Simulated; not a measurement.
## Where the states of BeCo lie

```
Be Co
1.0
     2.60600    0.00000    0.00000
     0.00000    2.60600    0.00000
     0.00000    0.00000    2.60600
Be Co
1 1
Direct
  0.00000 0.00000 0.00000
  0.50000 0.50000 0.50000
```

Conventional cell: a = 2.606 Å, b = 2.606 Å, c = 2.606 Å, α = 90.00°, β = 90.00°, γ = 90.00°. Be (atom 1) has 8 Co at 2.26 Å as nearest neighbours. Co (atom 2) is surrounded by 8 Be at 2.26 Å.

The cell comes from COD entry 9008806, which wasn't checked; take it as a given geometry.

The magnetic state is the one reached from the start moments; no search over orders was made, so it needn't be the ground state.

These are results of DFT, PBE, all-electron LAPW, scalar-relativistic, not measurements.

Numerical set-up: a Γ-centred 16×16×16 k mesh, Fermi–Dirac smearing of 0.05 eV, basis error target 1 meV/atom, spin-polarised from start moments Co2 2 μB, ending with a cell moment of 0.40 μB.

States per eV and cell, averaged over 0.6 eV, from -9.4 to 6.6 eV, with energies (bin centres) from the Fermi level; empty bins are left out. The partial columns, the largest 3 alone, are projections on Löwdin-orthogonalised atomic shells (those that the program's projection atoms carry: the occupied ones and, for some elements, an empty d or f shell; other empty shells have no column), summed over atoms of an element and both spins. Weights on diffuse s and p shells depend on that basis and aren't pure angular character.

| E (eV) | spin-up | spin-down | Co 3d | Co 4s | Be 2s |
| --- | --- | --- | --- | --- | --- |
| -9.2 | 0.04 | 0.04 | 0.00 | 0.04 | 0.03 |
| -8.6 | 0.07 | 0.07 | 0.00 | 0.07 | 0.06 |
| -8.0 | 0.09 | 0.09 | 0.00 | 0.10 | 0.08 |
| -7.4 | 0.12 | 0.12 | 0.01 | 0.12 | 0.10 |
| -6.8 | 0.15 | 0.14 | 0.02 | 0.15 | 0.11 |
| -6.2 | 0.19 | 0.18 | 0.04 | 0.19 | 0.13 |
| -5.6 | 0.22 | 0.21 | 0.07 | 0.21 | 0.13 |
| -5.0 | 0.24 | 0.22 | 0.11 | 0.18 | 0.14 |
| -4.4 | 0.55 | 0.36 | 0.44 | 0.11 | 0.30 |
| -3.8 | 0.48 | 0.54 | 0.56 | 0.10 | 0.28 |
| -3.2 | 0.93 | 0.77 | 1.14 | 0.21 | 0.13 |
| -2.6 | 1.26 | 1.01 | 1.89 | 0.07 | 0.07 |
| -2.0 | 0.76 | 1.12 | 1.61 | 0.00 | 0.02 |
| -1.4 | 1.45 | 0.92 | 2.10 | 0.03 | 0.05 |
| -0.8 | 2.16 | 1.36 | 3.31 | 0.06 | 0.05 |
| -0.2 | 0.88 | 1.95 | 2.60 | 0.06 | 0.05 |
| 0.4 | 0.24 | 0.60 | 0.69 | 0.03 | 0.04 |
| 1.0 | 0.31 | 0.20 | 0.32 | 0.06 | 0.02 |
| 1.6 | 0.45 | 0.49 | 0.54 | 0.16 | 0.05 |
| 2.2 | 0.31 | 0.38 | 0.29 | 0.11 | 0.06 |
| 2.8 | 0.24 | 0.28 | 0.16 | 0.07 | 0.05 |
| 3.4 | 0.20 | 0.22 | 0.10 | 0.04 | 0.04 |
| 4.0 | 0.15 | 0.17 | 0.06 | 0.02 | 0.03 |
| 4.6 | 0.09 | 0.11 | 0.03 | 0.01 | 0.02 |
| 5.2 | 0.06 | 0.06 | 0.01 | 0.01 | 0.01 |
| 5.8 | 0.07 | 0.05 | 0.01 | 0.00 | 0.01 |
| 6.4 | 0.27 | 0.16 | 0.05 | 0.08 | 0.05 |

Problem. Which of the resolved shells contributes most within 0.3 eV of the Fermi level?

Solution. Co 3d, with 90 % of all states there; Co 4s follows with 2 %.

Problem. Where is the centre of the filled Co 3d states between -14 eV and the top of the filled states?

Solution. -1.75 eV from the Fermi level.

The run behind this (2 atoms in its input) took 40 s of wall time on one thread (processor not recorded). The program was a development build.
